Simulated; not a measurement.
Band structure of YC$_{2}$

```
Y C
1.0
    -1.83855    1.83855    3.09410
     1.83855   -1.83855    3.09410
     1.83855    1.83855   -3.09410
Y C
1 2
Direct
  0.00000 0.00000 0.00000
  0.39510 0.39510 0.00000
  0.60490 0.60490 0.00000
```

Atom numbers follow the list: Y1, C2, C3.

The conventional cell has a = 3.677 Å, b = 3.677 Å, c = 6.188 Å, α = 90.00°, β = 90.00°, γ = 90.00°. Y (atom 1) is surrounded by 10 C at 2.44 to 2.68 Å. Around C (atom 2) lie 1 C at 1.30 Å.

The cell is COD entry 1532420, as deposited and not checked against the literature; nothing was relaxed.

Spin polarisation is left out, and whether a magnetic state lies lower isn't shown here.

All numbers below come from an electronic-structure code, DFT, PBE, all-electron LAPW, scalar-relativistic.

The runs use a Γ-centred 10×10×13 k mesh, Fermi–Dirac smearing of 0.05 eV, basis error target 1 meV/atom, no spin polarisation; this mesh doesn't keep the crystal's whole symmetry, which leaves small spurious terms.

Points in fractions of the reciprocal vectors of this cell: Γ (0, 0, 0), X (0, 0, 0.5), P (0.25, 0.25, 0.25), N (0, 0.5, 0), M (0.5, 0.5, -0.5), S (0.338, 0.662, -0.338), S0 (-0.338, 0.338, 0.338). The path joins them by straight lines in the order Γ–X–P–N–Γ–M–S–S0–Γ; legs that retrace an earlier one aren't tabulated. Energies are in eV from the Fermi level.

Is there a gap?

none: with an odd electron count and no spin polarisation the bands can't all be full, a metal in this set-up (spin order or a larger cell could open a gap).

List the levels between -5 and 2 eV at the symmetry points.


Γ: -4.85, -3.28 (×2), -0.50 (×2), 0.47
X: -4.00, -3.81, -2.80
P: -4.81 (×2), -2.71, -0.22 (×2)
N: -4.87, -3.19, 1.97
M: -3.97 (×2), -2.78, -0.81
S: -4.66, -3.34, 1.75
S0: -4.66, -3.34, 1.75

Cost: the run behind this (3 atoms in its input) took 4.3 min of wall time on one thread (processor not recorded). The program was a development build.
